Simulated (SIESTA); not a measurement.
Al2Ag3 in SIESTA: the effect of dispersion

The system is Al2Ag3, a slab with vacuum.

```
Ag Al
1.0
     2.92639    0.00000    0.00000
    -1.46319    2.53433    0.00000
     0.00000    0.00000   23.85521
Ag Al
3 2
Direct
  0.66667 0.33333 0.31440
  0.66667 0.33333 0.50000
  0.66667 0.33333 0.68560
  0.00000 0.00000 0.40720
  0.00000 0.00000 0.59280
```

Alike in all runs:

```yaml
Program: SIESTA 5.4.2
Task: single point
Functional: PBE
Potentials_or_basis: PseudoDojo 0.4 standard (PBE files)
Basis: DZP (energy shift 0.003 Ry; two zetas on semicore shells)
Grid_cutoff: 800 Ry
Energy_shift: 0.003 Ry
k_mesh: 10 × 10 × 1
Occupations: fermi-dirac, width 0.05 eV
Spin: no spin polarisation
```

```tsv
dispersion	largest force (eV/Å)
none	?
D3	0.15
D3(BJ)	0.13
D4	0.14
```

What does the run with dispersion none give?

Largest force 0.18 eV/Å.

Timing: 4 timed runs behind this (inputs of 5 atoms) took 3.6 min of wall time each, on one thread of Arm Neoverse V1. The hosts were shared with other jobs, which can slow a run.
